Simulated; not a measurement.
**Random displacements in AlClO**

The calculation used DFT LDA, scalar-relativistic, plane waves, PAW. Settings: plane waves to 420 eV, k-mesh 6×6×4 (Γ-centred), Gaussian smearing 0.05 eV. No spin polarisation. Energies are free energies at this smearing, counted from the undisturbed cell; pressure is positive in compression.

Reference structure (as given, not relaxed at this level, and it needn't be the usual structure):

```
Al Cl O
1.0
     3.61000    0.00000    0.00000
     0.00000    3.62000    0.00000
     0.00000    0.00000    7.67000
Al Cl O
2 2 2
Direct
  0.00000 0.50000 0.07000
  0.50000 0.00000 0.93000
  0.50000 0.50000 0.30000
  0.00000 0.00000 0.70000
  0.50000 0.50000 0.94000
  0.00000 0.00000 0.06000
```

The cell holds layers and no dispersion correction was added, so their binding is poorly described.

The atoms are displaced (Å, in the unstrained cell):

```
atom ux uy uz
 Al1   0.097   0.023  -0.012
 Al2   0.005  -0.030  -0.053
 Cl3  -0.010  -0.001   0.042
 Cl4  -0.064   0.036   0.017
  O5  -0.033   0.006  -0.022
  O6   0.005  -0.034   0.028
```

Strain (Voigt, engineering shear): (0.0091, 0.0039, -0.0024, -0.0148, 0.0042, 0.0052).

(1) What are the energy change, the stress and the forces?

## Answers

(1) ΔE = 24.8 meV/atom; stress (xx, yy, zz, yz, xz, xy; compression positive) (-19.39, -2.90, -3.85, 0.22, -0.56, -0.71) GPa; gap on the mesh 2.90 eV.
| atom | Fx (eV/Å) | Fy | Fz |
| --- | --- | --- | --- |
| Al1 | -0.18 | -1.11 | 3.03 |
| Al2 | 0.34 | 0.70 | -2.09 |
| Cl3 | -0.07 | -0.01 | -1.05 |
| Cl4 | -0.02 | -0.09 | 0.53 |
| O5 | -0.10 | -0.72 | 0.76 |
| O6 | 0.03 | 1.23 | -1.18 |

Time and hardware: of two timed runs behind this (LDA single point; inputs of 6 atoms), the shorter needed 6.8 s of wall time and the longer 15 s, on 2 threads (processor not recorded). Launch command: `dft run input.yaml --threads 2 --pin off --max-ram 2560MiB --backend cpu --events-out ev --progress --plain --runs-dir out`. The program was a development build.
